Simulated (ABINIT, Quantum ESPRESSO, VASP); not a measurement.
**One calculation of B5W2, 3 ways**

```
CELL_PARAMETERS angstrom
1.50550 0.86920 6.97667
-1.50550 0.86920 6.97667
0.00000 -1.73840 6.97667
ATOMIC_POSITIONS crystal
W 0.92500 0.92500 0.92500
W 0.07500 0.07500 0.07500
B 0.50000 0.50000 0.50000
B 0.66700 0.66700 0.66700
B 0.33300 0.33300 0.33300
B 0.81400 0.81400 0.81400
B 0.18600 0.18600 0.18600
```

Alike in all runs: task single point; functional PBE; k mesh 10 × 10 × 10; occupations fermi-dirac, width 0.05 eV; no spin polarisation; no spin-orbit coupling. Pressure is positive in compression and, in plane waves, holds the error of the finite cutoff.

| program and potentials | plane-wave cutoff (eV) | notes | pressure (GPa) | largest force (eV/Å) |
| --- | --- | --- | --- | --- |
| ABINIT, JTH PAW PBE v2.0 | 435 | - | 27.99 | 0.513 |
| Quantum ESPRESSO, SSSP 1.3 efficiency PBE | 748 | - | 28.07 | 0.510 |
| VASP, PBE PAW files B, W_sv, 520 eV | 520 | - | 28.68 | 0.513 |

Force on atom 1 (W), eV/Å:

| program and potentials | x | y | z |
| --- | --- | --- | --- |
| ABINIT, JTH PAW PBE v2.0 | 0.000 | 0.000 | -0.513 |
| Quantum ESPRESSO, SSSP 1.3 efficiency PBE | 0.000 | 0.000 | -0.510 |
| VASP, PBE PAW files B, W_sv, 520 eV | 0.000 | 0.000 | -0.513 |

The pressure spans 27.99 (ABINIT, JTH PAW PBE v2.0) to 28.68 GPa (VASP, PBE PAW files B, W_sv, 520 eV). The cell lies far from this level's equilibrium. The atoms of the given cell lie far from their minimum at this level.

Differences between rows come from potentials, basis sets and numerical settings, since the functional is the same but for its coding. Runs on potential files found faulty are left out.

Wall-clock times with 7 atoms in the input: PBE single point in Quantum ESPRESSO, 11 min on one thread of Arm Neoverse V2. The hosts were shared with other jobs. The version of Quantum ESPRESSO was 7.5.
